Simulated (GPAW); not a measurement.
# SrC2 (I4/mmm) in GPAW: further runs

One crystal, SrC2, is run at these levels: LDA; tasks: band structure, dielectric tensor.

Program: GPAW 26.7.0. These are calculated values, not measurements. Logs are shortened: lines on timing, memory, paths and dates and some standing lists are left out, and cuts for length are marked. The log counts tension as positive stress, the text compression.

**1. The crystal as given**

Symmetry: I4/mmm, No. 139, tetragonal system. The conventional cell has a = 4.114 Å, b = 4.114 Å, c = 6.766 Å, α = 90.00°, β = 90.00°, γ = 90.00°. Around Sr (site symmetry 4/mmm) lie 10 C at 2.79 to 2.97 Å. C (site symmetry 4mm) is surrounded by 1 C at 1.19 Å.

**2. Band structure, LDA**

run.py reads:

```python
from ase import Atoms
from ase.dft.bandgap import bandgap
from ase.io import write
from ase.units import GPa
from gpaw import GPAW, PW

atoms = Atoms(['Sr', 'C', 'C'],
              cell=[[-2.05715, 2.05715, 3.383],
                    [2.05715, -2.05715, 3.383],
                    [2.05715, 2.05715, -3.383]],
              scaled_positions=[[0.0, 0.0, 0.0],
                                [0.588, 0.588, 0.0],
                                [0.412, 0.412, 0.0]],
              pbc=True)

calc = GPAW(mode=PW(800),
            xc='LDA',
            kpts={'size': (7, 7, 7), 'gamma': True},
            occupations={'name': 'fermi-dirac', 'width': 0.05},
            nbands=19,
            convergence={'density': 1e-05, 'energy': 1e-05},
            maxiter=150,
            txt='gpaw.txt')
atoms.calc = calc
energy = atoms.get_potential_energy()
forces = atoms.get_forces()
stress = atoms.get_stress()
calc.write('gs.gpw')
write('result.traj', atoms)
print(f'Energy: {energy:.6f} eV')
print('Forces (eV/A):')
print(forces.round(4))
print('Stress (GPa):', (stress / GPa).round(3))
print('Fermi level:', round(calc.get_fermi_level(), 4), 'eV')
print(f'Gap: {bandgap(calc)[0]:.4f} eV, direct: {bandgap(calc, direct=True)[0]:.4f} eV')

path = atoms.cell.bandpath('GXYSGZS1NPY1Z,XP', npoints=60, eps=1e-4)
bs_calc = calc.fixed_density(kpts=path, symmetry='off', nbands=31,
                             convergence={'bands': 'CBM+6.0', 'eigenstates': 1e-6}, txt='bands.txt')
bs = bs_calc.band_structure()
bs.write('bs.json')
print(f'Gap on the path: {bandgap(bs_calc)[0]:.4f} eV')
```

Potentials or basis: the program's PAW data sets (release 1.2.1) made for this functional, pw.

The run is started by

```console
$ OMP_NUM_THREADS=1 python run.py
```

gpaw.txt:

```text
__  _  _
 | _ |_)|_||  |
 |__||  | ||/\| - 26.7.0

Input parameters:
  mode=PW(ecut=800.0),
  convergence={'density': 1e-05, 'energy': 1e-05},
  kpts=MonkhorstPack(size=(7, 7, 7), gamma=True),
  maxiter=150,
  nbands=19,
  occupations=Occupations(name='fermi-dirac', width=0.05),
  xc=XC(name='LDA')

Diagonalizing LCAO Hamiltonian
Converting LCAO to pw mode

       C
       C

       Sr

Atoms  # Å, Bohr magnetons
|   | symbol |         x |        y |        z |    initial magnetic moments |
|---|--------|-----------|----------|----------|-----------------------------|
| 0 |     Sr |  0.000000 | 0.000000 | 0.000000 | ( 0.0000,  0.0000,  0.0000) |
| 1 |      C | -0.000000 | 0.000000 | 3.978408 | ( 0.0000,  0.0000,  0.0000) |
| 2 |      C | -0.000000 | 0.000000 | 2.787592 | ( 0.0000,  0.0000,  0.0000) |

Unit cell  # Å
| periodic |         x |         y |         z |  lengths |     angles |
|----------|-----------|-----------|-----------|----------|------------|
|      yes | -2.057150 |  2.057150 |  3.383000 | 4.461885 | 125.090300 |
|      yes |  2.057150 | -2.057150 |  3.383000 | 4.461885 | 125.090300 |
|      yes |  2.057150 |  2.057150 | -3.383000 | 4.461885 |  81.388520 |

Number of symmetries: 16
Symmetry operations  # r_c * U_cc + t_c -> r_c
|    | kind |            matrix            |
|----|------|------------------------------|
|  0 |  σ   |  1, 1, 1,  0, 0,-1,  0,-1, 0 |
|  1 |  C4  |  1, 1, 1,  0, 0,-1, -1, 0, 0 |
|  2 |  E   |  1, 0, 0,  0, 1, 0,  0, 0, 1 |
|  3 |  σ   |  1, 0, 0,  0, 1, 0, -1,-1,-1 |
|  4 |  σ   |  0, 1, 0,  1, 0, 0,  0, 0, 1 |
|  5 |  C2  |  0, 1, 0,  1, 0, 0, -1,-1,-1 |
|  6 |  C2  |  0, 0, 1, -1,-1,-1,  1, 0, 0 |
|  7 |  S4  |  0, 0, 1, -1,-1,-1,  0, 1, 0 |
|  8 |  C4  |  0, 0,-1,  1, 1, 1,  0,-1, 0 |
|  9 |  σ   |  0, 0,-1,  1, 1, 1, -1, 0, 0 |
| 10 |  σ   |  0,-1, 0, -1, 0, 0,  1, 1, 1 |
| 11 |  C2  |  0,-1, 0, -1, 0, 0,  0, 0,-1 |
| 12 |  C2  | -1, 0, 0,  0,-1, 0,  1, 1, 1 |
| 13 |  i   | -1, 0, 0,  0,-1, 0,  0, 0,-1 |
| 14 |  S4  | -1,-1,-1,  0, 0, 1,  1, 0, 0 |
| 15 |  C2  | -1,-1,-1,  0, 0, 1,  0, 1, 0 |

BZ-sampling:
  Number of BZ points: 343
  Number of IBZ points: 40

  Monkhorst-Pack size: [7, 7, 7]
  Monkhorst-Pack shift: [0, 0, 0]

K-points  # in reciprocal-cell coordinates
|     |                                coordinates |     weight |
|-----|--------------------------------------------|------------|
|   0 | (  0.00000000,   0.00000000,   0.00000000) | 0.00291545 |
|   1 | (  0.14285714,  -0.14285714,   0.00000000) | 0.01166181 |
|   2 | (  0.14285714,  -0.14285714,   0.14285714) | 0.01166181 |
|   3 | (  0.14285714,   0.00000000,   0.00000000) | 0.02332362 |
|   4 | (  0.14285714,   0.14285714,  -0.14285714) | 0.00583090 |
|   5 | (  0.28571429,  -0.28571429,   0.00000000) | 0.01166181 |
|   6 | (  0.28571429,  -0.28571429,   0.14285714) | 0.02332362 |
|   7 | (  0.28571429,  -0.28571429,   0.28571429) | 0.01166181 |
|   8 | (  0.28571429,  -0.14285714,   0.00000000) | 0.04664723 |
|   9 | (  0.28571429,  -0.14285714,   0.14285714) | 0.02332362 |
| ... |                                            |            |
|  39 | (  0.42857143,   0.42857143,   0.42857143) | 0.02332362 |

Plane wave coefficients: 2975
Cutoff: 800.0 eV

Spin-components: 1 (collinear spins)
Bands:           19
Projectors:      15
Spin-degeneracy: 2
Datatype:        complex128

Parallelization:
  kpt:    1
  domain: 1
  band:   1

Density:
  Valence electrons: 18.0
  Components: 1
  Grid points: [30 30 30]
  Charge: 0.0  # |e|

Potential:
  Grid points: [30 30 30]

species:
  Sr:
    name:    Strontium
    Z:       38.0
    valence: 10
    core:    28
    charge:  0.0  # [|e|]
    compensation charges:
      type: gauss
      rc: 0.40  # [Å]
      lmax: 2
    cutoffs:
      filter: 2.39  # [Å]
      core: 1.85  # [Å]
    projectors
    | kind |    occ | energy [eV] | rcut [Å] |
    |------|--------|-------------|----------|
    |   4s |  2.000 |     -40.901 |    1.291 |
    |   5s |  2.000 |      -3.641 |    1.291 |
    |   4p |  6.000 |     -22.864 |    1.291 |
    |    p |        |       4.348 |    1.291 |
    |    d |        |       0.000 |    1.254 |

    Using partial waves for Sr as LCAO basis

  C:
    name:    Carbon
    Z:       6.0
    valence: 4
    core:    2
    charge:  0.0  # [|e|]
    compensation charges:
      type: gauss
      rc: 0.20  # [Å]
      lmax: 2
    cutoffs:
      filter: 1.14  # [Å]
      core: 1.14  # [Å]
    projectors
    | kind |    occ | energy [eV] | rcut [Å] |
    |------|--------|-------------|----------|
    |   2s |  2.000 |     -13.639 |    0.635 |
    |   2p |  2.000 |      -5.414 |    0.635 |
    |    s |        |      13.573 |    0.635 |
    |    p |        |      21.797 |    0.635 |
    |    d |        |       0.000 |    0.635 |

    Using partial waves for C as LCAO basis

Reference energy: -88434.340139  # eV

eigensolver:
  PPCG
  Converge bands: occupied
  niter=2

density mixing:
  MSR1-Mixer
  Pratt-step length: 0.05
  Maximum mixing coefficient: 0.75
  Old densities: 10
  SVD Regularization: 0.005
  Good broyden scale: 1.0
  Trust region scale: 1.0
  Backstep threshold: 4.0
  History deletion threshold: 6.0
  Fourier metric: weight=20.0, sigma=0.015

occupation numbers:
  Fermi-Dirac:
    width: 0.0500  # eV

poisson solver:
  ecut: 6400.0  # eV

xc functional:
  name: None

convergence criteria:
- Maximum integral of absolute [dens]ity change: 1e-05 electrons / valence electron
- Maximum [total energy] change in last 3 cyles: 1e-05 eV / valence electron
- Maximum integral of absolute [eigenst]ate change: 4e-08 eV^2 / valence electron
maximum number of iterations: 150

SCF iterations
|iter     | |      energy | eigst |  dens |
|---------|-|-------------|-------|-------|
|iter:   1| |  -25.153696 | +0.36 |       |
|iter:   2| |  -24.417731 | -1.83 | -0.83 |
|iter:   3| |  -21.677532 | -0.74 | -0.88 |
|iter:   4| |  -21.636532 | -2.30 | -1.52 |
|iter:   5| |  -21.634449 | -3.22 | -1.87 |
|iter:   6| |  -21.634364 | -4.52 | -2.72 |
|iter:   7| |  -21.634362c| -5.79 | -3.29 |
|iter:   8| |  -21.634362c| -7.42c| -4.14 |
|iter:   9| |  -21.634362c| -8.20c| -4.82 |
|iter:  10| |  -21.634362c| -8.93c| -5.63c|

Converged in 10 steps
Energy contributions relative to reference atoms: (reference = -88434.340139)

Energy contributions:
  Kinetic:          23.323265
  Coulomb:         -21.247018
  Zero:             -0.196285
  External:          0.000000
  Xc:              -23.514324
  Entropy:          -0.000000
  Spinorbit:         0.000000
  ----------------------------
  Free energy:     -21.634362
  Extrapolated:    -21.634362

dipole moment: (-16.209726, -16.209726, 0.178786)  # |e|*Ang

Fermi level: 3.615
Eigenvalues  # (at kpt = [0.000, 0.000, 0.000])
| band index |      eig [eV] | occ [0-2] |
|------------|---------------|-----------|
|          0 |       -30.405 |     2.000 |
|          1 |       -12.436 |     2.000 |
|          2 |       -12.436 |     2.000 |
|          3 |       -12.317 |     2.000 |
|          4 |        -9.843 |     2.000 |
|          5 |         0.475 |     2.000 |
[... 9 lines left out ...]
|         15 |        12.512 |     0.000 |
|         16 |        13.329 |     0.000 |
|        ... |               |           |
|         18 |        16.334 |     0.000 |

Gap: 1.847 eV
Transition (v -> c):
  (s=0, k=36, n=8, [0.43, 0.43, -0.43]) -> (s=0, k=15, n=9, [0.43, -0.43, 0.00])
Direct/indirect transitions are different
Direct gap: 2.636 eV
Transition at: (s=0, k=15, n=8, [0.43, -0.43, 0.00])

Forces  # eV/Ang
|        x |        y |        z |
|----------|----------|----------|
|  0.00000 | -0.00000 |  0.00000 |  # Sr   0
|  0.00000 | -0.00000 |  6.10345 |  # C    1
| -0.00000 |  0.00000 | -6.10345 |  # C    2

Stress tensor  # eV/Ang^3
|         x |         y |         z |
|-----------|-----------|-----------|
|  0.024762 | -0.000000 |  0.000000 |
| -0.000000 |  0.024762 | -0.000000 |
|  0.000000 | -0.000000 | -0.099157 |

# Writing to gs.gpw (mode='')
```

Run time: 98 s. Hardware: 1 thread of Arm Neoverse V2, shared host; peak memory 0.37 GiB.

Results:

```yaml
Free_energy: -21.6344 eV
Pressure: 2.7 GPa
Largest_force: 6.103 eV/Å
Band_gap_on_the_k_mesh: 1.85 eV, indirect (least direct gap 2.64 eV)
Band_gap_along_the_path: 1.78 eV, indirect (least direct gap 2.53 eV)
```

Forces on the atoms (eV/Å):
```
Sr   0.000  0.000  0.000
C    0.000  0.000  6.103
C    0.000  0.000 -6.103
```

Levels at the corners of the path, in eV from the valence-band top:
| point | band 6 | band 7 | band 8 | band 9 | band 10 | band 11 | band 12 | band 13 |
| --- | --- | --- | --- | --- | --- | --- | --- | --- |
| Γ | -2.18 | -1.87 | -1.09 | -1.09 | 3.73 | 3.73 | 4.50 | 5.30 |
| X | -2.32 | -2.04 | -1.39 | -0.75 | 1.78 | 6.37 | 7.33 | 8.36 |
| Y | -2.75 | -1.98 | -1.93 | -0.43 | 3.26 | 6.26 | 6.65 | 7.34 |
| S | -3.02 | -2.32 | -1.73 | -0.28 | 4.95 | 5.68 | 6.73 | 7.59 |
| Γ | -2.18 | -1.87 | -1.09 | -1.09 | 3.73 | 3.73 | 4.50 | 5.30 |
| Z | -3.25 | -1.42 | -1.42 | -0.01 | 3.25 | 5.83 | 7.29 | 7.40 |
| S1 | -3.02 | -2.32 | -1.73 | -0.28 | 4.95 | 5.68 | 6.73 | 7.59 |
| N | -3.45 | -2.18 | -1.83 | -0.30 | 5.13 | 6.25 | 6.38 | 6.96 |
| P | -2.81 | -1.81 | -1.81 | -0.10 | 3.54 | 3.54 | 7.68 | 8.24 |
| Y1 | -2.75 | -1.98 | -1.93 | -0.43 | 3.26 | 6.26 | 6.65 | 7.34 |
| Z | -3.25 | -1.42 | -1.42 | -0.01 | 3.25 | 5.83 | 7.29 | 7.40 |
| X | -2.32 | -2.04 | -1.39 | -0.75 | 1.78 | 6.37 | 7.33 | 8.36 |
| P | -2.81 | -1.81 | -1.81 | -0.10 | 3.54 | 3.54 | 7.68 | 8.24 |

Caveat: forces of over 1 eV/Å show positions far from the minimum, so gaps and moduli don't describe the material at rest.

[end of part 1 of 2]
